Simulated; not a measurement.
Runs of the program on SrCo2P2. Symmetry: I4/mmm, No. 139, tetragonal system. Conventional cell: a = 3.794 Å, b = 3.794 Å, c = 11.610 Å, α = 90.00°, β = 90.00°, γ = 90.00°. Sr (site symmetry 4/mmm) has 8 P at 3.18 Å and 8 Co at 3.47 Å as nearest neighbours. Co (site symmetry -4m2) is surrounded by 4 P at 2.24 Å. Around P (site symmetry 4mm) lie 4 Co at 2.24 Å.

```csv
task,level,spin,cell,k mesh,smearing,points for each segment of the path,gap on the mesh (eV),pressure (GPa),moment (μB),largest force (eV/Å)
band structure,LDA,"non-collinear, ferromagnetic start, SOC",as given,7 × 7 × 7,fermi-dirac 0.05 eV,14,none,-10.4,0.53,1.01
single point,PBE,"collinear, ferromagnetic start",as given,10 × 10 × 10,gaussian 0.015 eV,-,none,-2.2,0.66,(a)
relaxation of cell and atoms,BLYP+D4,"collinear, ferromagnetic start",relaxed,10 × 10 × 10,fermi-dirac 0.05 eV,-,-,0.0,(b),0.01
band structure,LDA,"collinear, ferromagnetic start",as given,10 × 10 × 10,fermi-dirac 0.05 eV,14,none,-10.4,0.55,1.06
```

Alike in all rows: potentials or basis built-in PAW; cutoff (eV) 420.

Question: Fill in the values left out.

Answer: (a) 0.63; (b) 0.68.

Caveats: the PAW data sets come from PBE, with cores solved anew for the run's functional, which leaves a small shift of forces and pressure (some runs); forces of over 1 eV/Å show positions far from the minimum, so gaps and moduli don't describe the material at rest (some runs); the thresholds are loose for stress (some runs); the plane-wave basis is chosen anew once the cell has moved, so the energies of steps on either side of that aren't comparable (some runs).

A k mesh can miss the band edges, and rows without SOC leave out spin-orbit coupling on Sr.

A gap of «none» marks a metal or a gap under the smearing width.

Wall times with 5 atoms in the input: PBE single point, 29 s; LDA band structure, 52 s; BLYP+D4 cell relaxation, 1.7 min; LDA band structure with spin-orbit coupling, 3.3 min. They ran on 2 threads of Intel Xeon Platinum 8259CL (Skylake/Cascade Lake) or Intel Xeon Platinum 8375C (Ice Lake). Launch command: `dft run input.yaml --threads 2 --pin off --max-ram 5632MiB --backend cpu --events-out ev --progress --plain --runs-dir out`. This isn't a like-for-like benchmark. The hosts were shared with other jobs. The program was a development build.
